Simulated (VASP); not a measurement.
## AlPd under changes of volume

One of the cells (14.478 Å³/atom); the others are scaled copies at fixed shape and fractional positions:

```
Pd Al
1.0
     3.07073    0.00000    0.00000
     0.00000    3.07073    0.00000
     0.00000    0.00000    3.07073
Pd Al
1 1
Cartesian
  1.5354 1.5354 1.5354
  0.0000 0.0000 0.0000
```

The cell comes from a database or a generator and needn't be the stable form of this composition.

```yaml
Program: VASP 6.6.1
Functional: PBE
Potentials_or_basis: VASP PAW PBE potentials, release 64 (Pd, Al)
Cutoff: 520 eV
k_mesh: 9 × 9 × 9
Occupations: fermi-dirac, width 0.05 eV
Spin: no spin polarisation
```

| volume (Å³/atom) | energy over the lowest point (meV/atom) | pressure (GPa) |
| --- | --- | --- |
| 13.342 | 56.16 | 16.3 |
| 13.626 | 31.43 | 11.8 |
| 13.910 | ? | ? |
| 14.478 | 0.00 | 0.7 |
| 14.761 | 1.31 | -2.2 |
| 15.045 | 7.48 | -4.8 |

Q: What does the run at 13.910 Å³/atom give?

A: Energy over the lowest point 14.36 meV/atom; pressure 7.7 GPa.

Worked out: A Birch-Murnaghan fit of order 3 (a polynomial in V^(-2/3)) to the other rows has its minimum at 14.55 Å³/atom with B0 = V·E''(V) = 153 GPa and B' = 4.8. It gives 14.36 meV/atom at 13.910 Å³/atom, against the run's 14.36, and -dE/dV = 7.6 GPa, against 7.7.

Energies are extrapolated to zero smearing.

Cost: 6 timed runs behind this (PBE equation of state; inputs of 2 atoms) took 6.3 to 7.6 s of wall time each (median 7.1 s), on one MPI rank of Intel Xeon 6975P-C (Granite Rapids). Launch command: `mpirun -np 1 vasp_std > vasp.out`. The hosts were shared with other jobs.
